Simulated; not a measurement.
A 4-atom cell of LiCNO (R3m) from a materials database, relaxed with r2SCAN. The symmetry is R3m (No. 160, trigonal); conventional cell a = 3.235 Å, c = 14.248 Å, 10.76 Å³ an atom. Li is surrounded by 3 N at 2.15 Å and 3 O at 2.27 Å; C is surrounded by 1 N at 1.18 Å and 1 O at 1.21 Å; N is surrounded by 1 C at 1.18 Å and 3 Li at 2.15 Å; O is surrounded by 1 C at 1.21 Å and 3 Li at 2.27 Å.

The axes x, y and z are those of this cell:
```xyz
4
Lattice="1.6177 0.9340 4.7492 -1.6177 0.9340 4.7492 0.0000 -1.8680 4.7492" Properties=species:S:1:pos:R:3 pbc="T T T"
Li    0.0000    0.0000    0.0938
C     0.0000    0.0000    7.0826
N     0.0000    0.0000    5.8995
O     0.0000    0.0000    8.2955
```

Unstrained: With PBE the valence top lies at T and the conduction bottom at Γ, 4.901 eV higher; the smallest vertical gap, at Γ, is 5.049 eV. r2SCAN gives an indirect gap of 5.354 eV, from T to Γ; the least direct gap is 5.511 eV at Γ. HSE06 gives an indirect gap of 6.332 eV, from T to Γ; the least direct gap is 6.495 eV at Γ. Meshes: PBE 10×10×10, r2SCAN 10×10×10, HSE06 6×6×6. Strains are changes of length per length. After each strain the atoms were relaxed again with r2SCAN within the symmetry that the strain leaves, so tilts or polar shifts that break it weren't tested; points keep the names that they have in the unstrained zone. The values are computed, spin-unpolarised, and not measurements.

Q: Apply isotropic +2.82 % on every length. How far does the gap move, against the unstrained cell?

A: PBE: the gap goes from 4.901 to 4.824 eV (-0.077 eV). r2SCAN: the gap goes from 5.354 to 5.276 eV (-0.078 eV). HSE06: the gap goes from 6.332 to 6.239 eV (-0.093 eV). The r2SCAN energy rises by 8.7 meV an atom.

Q: Estimate what isotropic +0.58 % on every length does to the gap.

A: PBE: the gap goes from 4.901 to 4.884 eV (-0.017 eV). r2SCAN: the gap goes from 5.354 to 5.336 eV (-0.018 eV). HSE06: the gap goes from 6.332 to 6.312 eV (-0.020 eV). The r2SCAN energy rises by 0.4 meV an atom.

Timing: 12 timed runs behind this (inputs of 4 atoms) took 3.8 s to 2.4 min of wall time each (median 27 s), on 2 to 4 threads of Arm Neoverse N1. Among them: PBE single point (2 runs), 3.8 to 4.9 s each on 4 threads; PBE band structure, 8.8 s on 2 threads; r2SCAN single point (3 runs), 9.6 to 19 s each on 2 to 4 threads; PBE relaxation, 36 s on 2 threads; r2SCAN relaxation, 62 s on 2 threads; HSE06 single point (3 runs), 79 s to 2.4 min each on 2 to 4 threads. The times give a sense of scale, and aren't a controlled comparison. The hosts were shared, so the times are rough. The program was a development build.
